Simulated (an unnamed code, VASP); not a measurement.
## Two plane-wave programs on LuH2

The input INCAR:

```
  ALGO = Normal
  EDIFF = 1E-6
  EDIFFG = -0.01
  ENCUT = 600
  GGA = RE
  IBRION = 2
  ISIF = 3
  ISMEAR = -1
  LASPH = T
  LCHARG = F
  LREAL = F
  LWAVE = F
  NELM = 100
  NSW = 80
  PREC = Accurate
  SIGMA = 0.15
```

KPOINTS

```
k-points
0
Gamma
  6 6 6
```

Contents of POSCAR:

```
LuH2
1.0
    0.0000000000      2.5165000000      2.5165000000
    2.5165000000      0.0000000000      2.5165000000
    2.5165000000      2.5165000000      0.0000000000
Lu H
1 2
Direct
    0.0000000000      0.0000000000      0.0000000000
    0.2500000000      0.2500000000      0.2500000000
    0.7500000000      0.7500000000      0.7500000000
```

Input for the unnamed code:

```yaml
crystal:
  lattice:
    - [0.0, 2.5165, 2.5165]
    - [2.5165, 0.0, 2.5165]
    - [2.5165, 2.5165, 0.0]
  atoms:
    - { symbol: Lu, position: [0.0, 0.0, 0.0] }
    - { symbol: H, position: [0.25, 0.25, 0.25] }
    - { symbol: H, position: [0.75, 0.75, 0.75] }
basis:
  ecutwfc: 476.19925930478996
kpoints:
  mp_grid:
    grid: [6, 6, 6]
    shift: [0.0, 0.0, 0.0]
hamiltonian:
  xc: revpbe
scf:
  n_extra_bands: 8
  convergence:
    dr2_threshold: 1.0e-07
  occupations:
    method: fermi_dirac
    width: 0.15
  eigensolver:
    kind: davidson
    mixed_precision: false
relax:
  cell:
    stress_tol: 0.05
output:
  write_density: true
  volumetric_format: cube
  dos:
    de: 0.05
    projected: true
```

Alike in both runs: task relaxation of cell and atoms; functional revPBE; k mesh 6 × 6 × 6; occupations fermi-dirac, width 0.15 eV; no spin polarisation.

```csv
,VASP,unnamed code
version,VASP 6.6.1,unnamed code
potentials or method,"VASP PAW PBE potentials, release 64 (Lu, H)","plane waves, PAW"
plane-wave cutoff (eV),600,476
valence electrons in the cell,27,27
```

VASP gave:

| Property | Result |
| --- | --- |
| gap on the k mesh at the Fermi level, each at its own relaxed structure (eV) | none |
| relaxed volume (Å³/atom) | 10.82 |
| relaxed cell length with the largest relative difference (Å) | 3.581 |

Q: Estimate the unnamed code's values.

A: gap on the k mesh at the Fermi level, each at its own relaxed structure (eV): none; relaxed volume (Å³/atom): 10.76; relaxed cell length with the largest relative difference (Å): 3.574.

A gap of «none» marks a metal or a gap that the smearing closes. The unnamed code warned: «stress_scf_threshold_loose».

Caveats: the k mesh is coarse (spacing up to 0.36 Å⁻¹), so the values aren't converged; the PAW data sets were made with another functional, which shifts forces and pressure a little (VASP). revPBE gives volumes clearly too large for solids. Zero-point motion and thermal expansion aren't in these numbers.
